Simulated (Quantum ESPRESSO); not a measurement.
# AlGaN2 (P3m1) in Quantum ESPRESSO: further runs

Aim: see how the results for AlGaN2 move with the level of theory and the settings. Levels: PBEsol, LDA. Tasks: single point, equation of state, band structure.

Program: Quantum ESPRESSO 7.5. These are calculated values, not measurements. Logs are shortened: lines on timing, memory, paths and dates and some standing lists are left out, and cuts for length are marked.

## (1) The structure

Symmetry: P3m1, No. 156, trigonal system. Conventional cell: a = 3.145 Å, b = 3.145 Å, c = 5.097 Å, α = 90.00°, β = 90.00°, γ = 120.00°. Ga (site symmetry 3m) has 4 N at 1.93 to 1.96 Å as nearest neighbours. Around Al (site symmetry 3m) lie 4 N at 1.89 to 1.90 Å. N (site symmetry 3m) is surrounded by 1 Al at 1.89 Å and 3 Ga at 1.93 Å. N (site symmetry 3m) is surrounded by 3 Al at 1.90 Å and 1 Ga at 1.96 Å.

The cell comes from a database or a generator and needn't be the stable form of this composition.

## (2) Single point, PBEsol, 10.26 Å³/atom

pw.in reads:

```
&CONTROL
  calculation = 'scf'
  prefix = 'pwscf'
  outdir = './tmp'
  pseudo_dir = './pseudo'
  tstress = .true.
  disk_io = 'nowf'
/
&SYSTEM
  ibrav = 0
  nat = 4
  ntyp = 3
  ecutwfc = 56
  ecutrho = 448
  nbnd = 24
  occupations = 'smearing'
  smearing = 'fd'
  degauss = 0.00367493
/
&ELECTRONS
  conv_thr = 8d-10
  electron_maxstep = 120
  mixing_beta = 0.5
/
ATOMIC_SPECIES
Ga    69.7230 ga_pbesol_v1.4.uspp.F.UPF
Al    26.9815 al_pbesol_v1.uspp.F.UPF
N     14.0070 n_pbesol_v1.2.uspp.F.UPF
CELL_PARAMETERS angstrom
   3.0810751861    0.0000000000    0.0000000000
  -1.5405375930    2.6682893821    0.0000000000
   0.0000000000    0.0000000000    4.9928462955
ATOMIC_POSITIONS crystal
Ga     0.6666666667    0.3333333333    0.4971742100
Al     0.0000000000    0.0000000000    0.9992637700
N      0.0000000000    0.0000000000    0.6281583900
N      0.6666666667    0.3333333333    0.1118036400
K_POINTS automatic
10 10 5 0 0 0
```

Potentials or basis: GBRV 1.5 PBEsol.

Command:

```bash
$ OMP_NUM_THREADS=1 mpirun -n 2 pw.x -nk 2 -in pw.in > pw.out
```

pw.out:

```text
This program is part of the open-source Quantum ESPRESSO suite
     for quantum simulation of materials; please cite
[... 13 lines left out ...]
     --------------------
     sticks:   dense  smooth     PW     G-vecs:    dense   smooth      PW
     Sum        1039     517    163                44385    15645    2563

     Using Slab Decomposition

     bravais-lattice index     =            0
     lattice parameter (alat)  =       5.8224  a.u.
     unit-cell volume          =     277.0002 (a.u.)^3
     number of atoms/cell      =            4
     number of atomic types    =            3
     number of electrons       =        32.00
     number of Kohn-Sham states=           24
     kinetic-energy cutoff     =      56.0000  Ry
     charge density cutoff     =     448.0000  Ry
     scf convergence threshold =      8.0E-10
     mixing beta               =       0.5000
     number of iterations used =            8  plain     mixing
     Exchange-correlation= SLA  PW   PSX  PSC
                           (   1   4  10   8   0   0   0)

     celldm(1)=   5.822388  celldm(2)=   0.000000  celldm(3)=   0.000000
     celldm(4)=   0.000000  celldm(5)=   0.000000  celldm(6)=   0.000000

     crystal axes: (cart. coord. in units of alat)
               a(1) = (   1.000000   0.000000   0.000000 )
               a(2) = (  -0.500000   0.866025   0.000000 )
               a(3) = (   0.000000   0.000000   1.620488 )

     reciprocal axes: (cart. coord. in units 2 pi/alat)
               b(1) = (  1.000000  0.577350 -0.000000 )
               b(2) = (  0.000000  1.154701  0.000000 )
               b(3) = (  0.000000 -0.000000  0.617098 )

     PseudoPot. # 1 for Ga read from file:
     ga_pbesol_v1.4.uspp.F.UPF
     Pseudo is Ultrasoft + core correction, Zval = 19.0
     Generated by new atomic code, or converted to UPF format
     Using radial grid of  871 points,  6 beta functions with:
                l(1) =   0
                l(2) =   0
                l(3) =   1
                l(4) =   1
                l(5) =   2
                l(6) =   2
     Q(r) pseudized with  8 coefficients,  rinner =    1.250   1.250   1.250
                                                       1.250   1.250

     PseudoPot. # 2 for Al read from file:
     al_pbesol_v1.uspp.F.UPF
     Pseudo is Ultrasoft + core correction, Zval =  3.0
     Generated by new atomic code, or converted to UPF format
     Using radial grid of  893 points,  3 beta functions with:
                l(1) =   0
                l(2) =   1
                l(3) =   2
     Q(r) pseudized with  8 coefficients,  rinner =    0.900   0.900   0.900
                                                       0.900   0.900

     PseudoPot. # 3 for N  read from file:
     n_pbesol_v1.2.uspp.F.UPF
     Pseudo is Ultrasoft + core correction, Zval =  5.0
     Generated by new atomic code, or converted to UPF format
     Using radial grid of  729 points,  4 beta functions with:
                l(1) =   0
                l(2) =   0
                l(3) =   1
                l(4) =   1
     Q(r) pseudized with  8 coefficients,  rinner =    0.900   0.900   0.900

     atomic species   valence    mass     pseudopotential
     Ga               19.00    69.72300     Ga( 1.00)
     Al                3.00    26.98150     Al( 1.00)
     N                 5.00    14.00700     N ( 1.00)

      6 Sym. Ops. (no inversion) found

   Cartesian axes

     site n.     atom                  positions (alat units)
         1        Ga     tau(   1) = (   0.5000000   0.2886751   0.8056650  )
         2        Al     tau(   2) = (   0.0000000   0.0000000   1.6192952  )
         3        N      tau(   3) = (   0.0000000   0.0000000   1.0179233  )
         4        N      tau(   4) = (   0.5000000   0.2886751   0.1811765  )

     number of k points=    58  Fermi-Dirac smearing, width (Ry)=  0.0037
                       cart. coord. in units 2pi/alat
        k(    1) = (   0.0000000   0.0000000   0.0000000), wk =   0.0040000
        k(    2) = (   0.0000000   0.0000000   0.1234196), wk =   0.0080000
        k(    3) = (   0.0000000   0.0000000   0.2468392), wk =   0.0080000
        k(    4) = (   0.0000000   0.1154701   0.0000000), wk =   0.0240000
        k(    5) = (   0.0000000   0.1154701   0.1234196), wk =   0.0240000
        k(    6) = (   0.0000000   0.1154701   0.2468392), wk =   0.0240000
[... 50 lines left out ...]
        k(   57) = (  -0.2000000  -0.4618802   0.1234196), wk =   0.0480000
        k(   58) = (  -0.2000000  -0.4618802   0.2468392), wk =   0.0480000

     Dense  grid:    44385 G-vectors     FFT dimensions: (  40,  40,  64)

     Smooth grid:    15645 G-vectors     FFT dimensions: (  27,  27,  45)

     Initial potential from superposition of free atoms

     starting charge      30.9976, renormalised to      32.0000
     Starting wfcs are   24 randomized atomic wfcs

     Self-consistent Calculation

     iteration #  1     ecut=    56.00 Ry     beta= 0.50
     Davidson diagonalization with overlap
     ethr =  1.00E-02,  avg # of iterations =  4.8

     total energy              =    -460.63643873 Ry
     estimated scf accuracy    <       3.52811197 Ry

     iteration #  2     ecut=    56.00 Ry     beta= 0.50
     Davidson diagonalization with overlap
     ethr =  1.00E-02,  avg # of iterations =  2.0

     total energy              =    -461.99130882 Ry
     estimated scf accuracy    <       0.93972629 Ry

     iteration #  3     ecut=    56.00 Ry     beta= 0.50
     Davidson diagonalization with overlap
     ethr =  2.94E-03,  avg # of iterations =  2.0
[... 43 lines left out ...]
     total energy              =    -462.13183168 Ry
     estimated scf accuracy    <       0.00000001 Ry

     iteration # 10     ecut=    56.00 Ry     beta= 0.50
     Davidson diagonalization with overlap
     ethr =  3.60E-11,  avg # of iterations =  4.5

     total energy              =    -462.13183168 Ry
     estimated scf accuracy    <          8.1E-09 Ry

     iteration # 11     ecut=    56.00 Ry     beta= 0.50
     Davidson diagonalization with overlap
     ethr =  2.54E-11,  avg # of iterations =  2.0

     End of self-consistent calculation

          k = 0.0000 0.0000 0.0000 (  1949 PWs)   bands (ev):

   -82.2915 -82.2915 -82.2915  -6.2521  -4.6964  -3.2400  -3.2400  -2.9020
    -2.9020  -2.1710   2.8600   8.7191   8.7191   9.7840   9.9259   9.9259
    13.2014  15.8257  19.9246  20.7497  20.7497  22.1771  22.5481  22.5481

          k = 0.0000 0.0000 0.1234 (  1937 PWs)   bands (ev):

   -82.2915 -82.2915 -82.2915  -6.1131  -4.7907  -3.2400  -3.2400  -2.9027
    -2.9027  -2.4735   3.5353   8.7817   8.7817   8.8884   9.8591   9.8591
    13.9181  15.9104  19.6741  20.7049  20.7049  21.1980  22.1879  22.1879

          k = 0.0000 0.0000 0.2468 (  1918 PWs)   bands (ev):

   -82.2915 -82.2915 -82.2915  -5.7745  -5.0684  -3.2402  -3.2402  -2.9037
    -2.9037  -2.8772   5.0155   7.2321   8.9042   8.9042   9.7298   9.7298
    15.0022  15.9648  19.2399  20.0234  20.7378  20.7378  21.5851  21.5851
[... 319 lines left out ...]
          k =-0.2000-0.4619 0.1234 (  1970 PWs)   bands (ev):

   -82.2931 -82.2923 -82.2913  -4.9357  -4.1251  -3.1129  -3.0353  -2.9187
    -2.4593  -1.4722   3.8837   4.9016   6.0549   6.6655   7.5941   8.4268
    15.6354  17.1419  17.9546  18.8117  20.3869  21.5180  22.2560  24.5735

          k =-0.2000-0.4619 0.2468 (  1967 PWs)   bands (ev):

   -82.2931 -82.2923 -82.2913  -4.9092  -4.0373  -3.1185  -3.0388  -2.9176
    -2.4939  -1.5973   3.6517   4.5467   6.2840   6.9120   7.9470   8.6864
    15.7934  16.4166  18.2373  18.9727  19.7848  21.4022  22.5352  23.7737

     the Fermi energy is    11.8662 ev

!    total energy              =    -462.13183168 Ry
     estimated scf accuracy    <          1.8E-10 Ry
     smearing contrib. (-TS)   =      -0.00000000 Ry
     internal energy E=F+TS    =    -462.13183168 Ry

     The total energy is F=E-TS. E is the sum of the following terms:
     one-electron contribution =    -406.14930382 Ry
     hartree contribution      =     221.00942941 Ry
     xc contribution           =     -63.44938414 Ry
     ewald contribution        =    -213.54257313 Ry

     convergence has been achieved in  11 iterations

     Computing stress (Cartesian axis) and pressure

          total   stress  (Ry/bohr**3)                   (kbar)     P=      144.65
   0.00098881  -0.00000000   0.00000000          145.46       -0.00        0.00
  -0.00000000   0.00098881   0.00000000           -0.00      145.46        0.00
   0.00000000   0.00000000   0.00097228            0.00        0.00      143.03

=------------------------------------------------------------------------------=
   JOB DONE.
=------------------------------------------------------------------------------=
```

Run time: 15 s. Hardware: 2 MPI ranks of Intel Xeon 6975P-C (Granite Rapids), shared host; peak memory 0.34 GiB.

What came out:

```yaml
Free_energy: -6287.6239 eV
Pressure: 14.5 GPa
Band_gap_on_the_k_mesh: 3.28 eV, direct
```

## (3) Single point, PBEsol, 10.48 Å³/atom

Changes to pw.in since step 2:

```diff
@@ -29,5 +29,5 @@
 CELL_PARAMETERS angstrom
-   3.0810751861    0.0000000000    0.0000000000
-  -1.5405375930    2.6682893821    0.0000000000
-   0.0000000000    0.0000000000    4.9928462955
+   3.1027736136    0.0000000000    0.0000000000
+  -1.5513868068    2.6870807715    0.0000000000
+   0.0000000000    0.0000000000    5.0280083434
 ATOMIC_POSITIONS crystal
```

Potentials or basis: GBRV 1.5 PBEsol.

Command:

```bash
$ OMP_NUM_THREADS=1 mpirun -n 2 pw.x -nk 2 -in pw.in > pw.out
```

Wall time 16 s (2 MPI ranks of Intel Xeon 6975P-C (Granite Rapids), shared host); peak memory 0.34 GiB.

The run converged. Its results:

* Free energy: -6287.6892 eV
* Pressure: 9.3 GPa
* Band gap on the k mesh: 3.12 eV, direct

## (4) Single point, PBEsol, 10.70 Å³/atom

Changes to pw.in since step 3:

```diff
@@ -29,5 +29,5 @@
 CELL_PARAMETERS angstrom
-   3.1027736136    0.0000000000    0.0000000000
-  -1.5513868068    2.6870807715    0.0000000000
-   0.0000000000    0.0000000000    5.0280083434
+   3.1241727286    0.0000000000    0.0000000000
+  -1.5620863642    2.7056129487    0.0000000000
+   0.0000000000    0.0000000000    5.0626853588
 ATOMIC_POSITIONS crystal
```

Command:

```bash
$ OMP_NUM_THREADS=1 mpirun -n 2 pw.x -nk 2 -in pw.in > pw.out
```

It took 16 s on 2 MPI ranks of Intel Xeon 6975P-C (Granite Rapids), shared host; peak memory 0.34 GiB.

The run converged. Its results:

- Free energy: -6287.7279 eV
- Pressure: 4.7 GPa
- Band gap on the k mesh: 2.97 eV, direct

## (5) Single point, PBEsol, 10.92 Å³/atom

Changes to pw.in since step 4:

```diff
@@ -29,5 +29,5 @@
 CELL_PARAMETERS angstrom
-   3.1241727286    0.0000000000    0.0000000000
-  -1.5620863642    2.7056129487    0.0000000000
-   0.0000000000    0.0000000000    5.0626853588
+   3.1452826441    0.0000000000    0.0000000000
+  -1.5726413220    2.7238946718    0.0000000000
+   0.0000000000    0.0000000000    5.0968937300
 ATOMIC_POSITIONS crystal
```

Command:

```bash
$ OMP_NUM_THREADS=1 mpirun -n 2 pw.x -nk 2 -in pw.in > pw.out
```

Wall time 16 s (2 MPI ranks of Intel Xeon 6975P-C (Granite Rapids), shared host); peak memory 0.36 GiB.

It converged, with:

| Property | Result |
| --- | --- |
| Free energy | -6287.7427 eV |
| Pressure | 0.5 GPa |
| Band gap on the k mesh | 2.83 eV, direct |

## (6) Single point, PBEsol, 11.14 Å³/atom

Changes to pw.in since step 5:

```diff
@@ -29,5 +29,5 @@
 CELL_PARAMETERS angstrom
-   3.1452826441    0.0000000000    0.0000000000
-  -1.5726413220    2.7238946718    0.0000000000
-   0.0000000000    0.0000000000    5.0968937300
+   3.1661129375    0.0000000000    0.0000000000
+  -1.5830564687    2.7419342351    0.0000000000
+   0.0000000000    0.0000000000    5.1306489768
 ATOMIC_POSITIONS crystal
```

Potentials or basis: GBRV 1.5 PBEsol.

Command:

```bash
$ OMP_NUM_THREADS=1 mpirun -n 2 pw.x -nk 2 -in pw.in > pw.out
```

Wall time 16 s (2 MPI ranks of Intel Xeon 6975P-C (Granite Rapids), shared host); peak memory 0.36 GiB.

The run converged. Its results:

| Quantity | Value |
| --- | --- |
| Free energy | -6287.7358 eV |
| Pressure | -3.2 GPa |
| Band gap on the k mesh | 2.68 eV, direct |

## (7) Single point, PBEsol, 11.35 Å³/atom

Changes to pw.in since step 6:

```diff
@@ -29,5 +29,5 @@
 CELL_PARAMETERS angstrom
-   3.1661129375    0.0000000000    0.0000000000
-  -1.5830564687    2.7419342351    0.0000000000
-   0.0000000000    0.0000000000    5.1306489768
+   3.1866726885    0.0000000000    0.0000000000
+  -1.5933363442    2.7597395017    0.0000000000
+   0.0000000000    0.0000000000    5.1639658128
 ATOMIC_POSITIONS crystal
```

Command:

```bash
$ OMP_NUM_THREADS=1 mpirun -n 2 pw.x -nk 2 -in pw.in > pw.out
```

It took 16 s on 2 MPI ranks of Intel Xeon 6975P-C (Granite Rapids), shared host; peak memory 0.36 GiB.

The run converged. Its results:

| Item | Value |
| --- | --- |
| Free energy | -6287.7095 eV |
| Pressure | -6.6 GPa |
| Band gap on the k mesh | 2.55 eV, direct |

## (8) Single point, PBEsol, 11.57 Å³/atom

Changes to pw.in since step 7:

```diff
@@ -29,5 +29,5 @@
 CELL_PARAMETERS angstrom
-   3.1866726885    0.0000000000    0.0000000000
-  -1.5933363442    2.7597395017    0.0000000000
-   0.0000000000    0.0000000000    5.1639658128
+   3.2069705141    0.0000000000    0.0000000000
+  -1.6034852570    2.7773179343    0.0000000000
+   0.0000000000    0.0000000000    5.1968582016
 ATOMIC_POSITIONS crystal
```

Command:

```bash
$ OMP_NUM_THREADS=1 mpirun -n 2 pw.x -nk 2 -in pw.in > pw.out
```

It took 15 s on 2 MPI ranks of Intel Xeon 6975P-C (Granite Rapids), shared host; peak memory 0.38 GiB.

Results (log left out):

- Free energy: -6287.6655 eV
- Pressure: -9.7 GPa
- Band gap on the k mesh: 2.41 eV, direct

## (9) Equation of state, PBEsol

Potentials or basis: GBRV 1.5 PBEsol.

This step only gathers the single runs of the series.

Results:

```
Equilibrium volume                        : 10.95 Å³/atom
Bulk modulus at fixed shape and positions : 195 GPa
Pressure derivative of the bulk modulus   : 4.2
```

Energy against volume, from the lowest point:
```tsv
volume (Å³/atom)	energy (meV/atom)
10.262	29.70
10.480	13.37
10.698	3.69
10.917	0.00
11.135	1.72
11.353	8.31
11.572	19.31
```

Caveat: the cell was scaled at fixed shape and fractional positions, which overstates the stiffness of a crystal with free parameters, most of all of layers and chains.

(Continued in part 2 of 2.)
